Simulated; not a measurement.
## Computed properties of GdCu

```
CELL_PARAMETERS angstrom
3.50200 0.00000 0.00000
0.00000 3.50200 0.00000
0.00000 0.00000 3.50200
ATOMIC_POSITIONS crystal
Gd 0.50000 0.50000 0.50000
Cu 0.00000 0.00000 0.00000
```

Atoms are numbered in the order listed.

The cell is COD entry 2310294, as deposited and not checked against the literature; nothing was relaxed.

Semilocal functionals without a Hubbard term describe localised f shells poorly; where the shell is localised, the real material differs.

Other magnetic orders may lie lower; this is the state that the run reached.

No spin–orbit coupling, which matters for the heavy atoms here.

All numbers are computed: DFT, PBE, all-electron LAPW, scalar-relativistic; DFT, PBE, PAW with the program's default frozen-core files, scalar-relativistic.

For LAPW: a Γ-centred 9×9×9 k mesh, Fermi–Dirac smearing of 0.08 eV, basis error target 1 meV/atom, spin-polarised from start moments Gd1 7 μB. PAW takes a cutoff of 420 eV at this cell. The runs share mesh, smearing and spin set-up. Values come from LAPW unless marked.

```
Pressure at this cell                                                                                                  : 0.57 GPa
Band gap                                                                                                               : none: bands cross the Fermi level, a metal
Moment of the cell                                                                                                     : 7.09 μB
Moments in the spheres                                                                                                 : Gd1 7.02, Cu2 0.01 μB
Density of states at the Fermi level (0.2 eV bin)                                                                      : 1.40 states/eV per cell
Löwdin charges (with 0.15 e of the cell spilling out of the atomic basis, so their sizes and signs hang on that basis) : Gd1 -0.24, Cu2 0.39 e
Bader charges (from the PAW run)                                                                                       : Gd1 +1.18, Cu2 -1.18 e
Volume per atom                                                                                                        : 21.47 Å³
```

Of two timed runs behind this (inputs of 2 atoms), the shorter took 14 s of wall time and the longer 31 s, on one thread (processor not recorded). The program was a development build.
